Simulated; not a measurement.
# BaTiO3: Si on a Ti site

Level of theory: PBEsol, no spin polarisation, scalar-relativistic; plane waves to 420 eV (PAW set soft_2), k-mesh 2×2×2 shifted by half a step.

The relaxed host crystal (Kohn–Sham gap 2.14 eV):

```
Ba Ti O
1.0
     3.94992    0.00000    0.00000
     0.00000    2.82845    2.83866
     0.00000   -2.82845    2.83866
Ba Ti O
1 1 3
Direct
  0.00000 0.00363 0.00363
  0.50000 0.51648 0.51648
  0.50000 0.98148 0.49032
  0.50000 0.49032 0.98148
  0.00000 0.48799 0.48799
```

Supercell of 30 atoms, rows of the matrix [[1,-1,-1],[-1,-1,-1],[0,1,-2]] times the cell vectors; Si on a Ti site at (0.500, 0.516, 0.516) in fractions of the cell above. Atoms are relaxed at the host's cell. The cell loses 1 of its 6 Ti, so this is a heavily doped crystal.

Task: How does the lattice relax around the defect, and where do the electrons go?

Result: Distances from the Si atom (Å), by shell of the perfect crystal:

```
shell  perfect crystal    relaxed, charge 0
  2 O             1.87                 1.75
  2 O             1.98                 1.88
  2 O             2.15  2.07 (2.00 to 2.13)
```

```tsv
charge	gap of the cell on the mesh (eV)	carriers
0	2.29	none in the bands
```

On this mesh the host's own supercell has a gap of 2.32 eV.

Formation energy of the neutral defect: 2.48 eV, taking atoms from and to the elements' standard states (no corrections for gases), so it belongs to those chemical potentials alone.

Caveats: semilocal functionals make gaps too small, which shifts levels too; small supercell, so energies and levels can be off by tenths of an eV; the atoms kept the symmetry of the start, so a distorted state could lie lower.

Timing: 4 of the runs behind this (inputs of 5 to 30 atoms) took 4.7 to 54 s of wall time each, on 8 threads of Arm Neoverse V2. Of these: PBEsol single point (30 atoms), 5.1 s; PBEsol cell relaxation (5 atoms), 15 s; PBEsol relaxation (30 atoms), 54 s. Launch command: `dft run input.yaml --threads 8 --pin off --max-ram 16384MiB --backend cpu --events-out ev --progress --plain --runs-dir out`. This isn't a like-for-like benchmark. The machines were shared, and the program was a development build.
